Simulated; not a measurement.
ZrO across functionals

```
Zr O
1.0
     0.00000    2.31000    2.31000
     2.31000    0.00000    2.31000
     2.31000    2.31000    0.00000
Zr O
1 1
Direct
  0.00000 0.00000 0.00000
  0.50000 0.50000 0.50000
```

Atom numbers follow the list: Zr1, O2.

The geometry is COD entry 9008779, unchecked; take it as a test cell.

One fixed cell is solved with several functionals by full-potential LAPW, scalar-relativistically. A positive pressure means that the functional wants a larger cell.

Sampling and basis: a Γ-centred 10×10×10 k mesh, Fermi–Dirac smearing of 0.02 eV, basis error target 0.5 meV/atom, no spin polarisation.

```
setting  P (GPa)  lowest level at Γ above −25 eV, from the valence-band top or, without a gap, the Fermi level (eV)
    PBE    -3.01                                                                                             -21.64
    LDA   -15.71                                                                                             -21.34
 PBEsol   -10.63                                                                                             -21.54
 r²SCAN    -5.72                                                                                             -23.08
```

Time and hardware: 4 timed runs behind this (inputs of 2 atoms) took 11 to 14 s of wall time each, on one thread of Arm Neoverse V2 (where recorded). Some hosts were shared, and the program was a development build.
